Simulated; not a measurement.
BaAs2Pd2:

```
Ba Pd As
1.0
    -2.26551    2.26551    5.34806
     2.26551   -2.26551    5.34806
     2.26551    2.26551   -5.34806
Ba Pd As
1 2 2
Direct
  0.00000 0.00000 0.00000
  0.75000 0.25000 0.50000
  0.25000 0.75000 0.50000
  0.36807 0.36807 0.00000
  0.63193 0.63193 0.00000
```

The cell is a database's computed one.

```yaml
Program: an electronic-structure code
Task: single point
Functional: PBE
Potentials_or_basis: built-in PAW
Cutoff: "420 eV (not typed: the program's choice for these potentials)"
k_mesh: 8 × 8 × 8
Occupations: fermi-dirac, width 0.05 eV
Spin: no spin polarisation
```

On this cell: pressure -0.7 GPa; largest force 0.022 eV/Å; band gap on the k mesh none (metal or under the smearing width).

The same run follows on a disturbed copy (atoms moved at random, drawn with an rms of 0.05 Å):

```
Ba Pd As
1.0
    -2.26551    2.26551    5.34806
     2.26551   -2.26551    5.34806
     2.26551    2.26551   -5.34806
Ba Pd As
1 2 2
Cartesian
  -0.0270 -0.0516 -0.0225
  0.0031 2.2206 2.6469
  2.2583 -0.0027 2.6493
  -0.0078 0.0445 3.9395
  0.0214 -0.0421 6.7959
```

Q: What changes?

A: The energy (extrapolated to zero smearing) moves by +6.8 meV/atom; pressure -0.2 GPa; largest force 0.464 eV/Å; band gap on the k mesh none (metal or under the smearing width).

Forces on the atoms (eV/Å):
```
Ba   0.108  0.171  0.053
Pd   0.075  0.249  0.083
Pd  -0.029 -0.157  0.123
As  -0.013 -0.462 -0.042
As  -0.142  0.200 -0.218
```

Stress tensor (GPa, compression positive):
```
-0.29  0.02  0.12
 0.02 -0.12 -0.46
 0.12 -0.46 -0.09
```

Time and hardware: of two timed runs behind this (PBE single point; inputs of 5 atoms), the shorter needed 11 s of wall time and the longer 63 s, on 2 threads of Arm Neoverse V1. Launch command: `dft run input.yaml --threads 2 --pin off --max-ram 5120MiB --backend cpu --events-out ev --progress --plain --runs-dir out`. The hosts were shared, so the times are rough. The program was a development build.
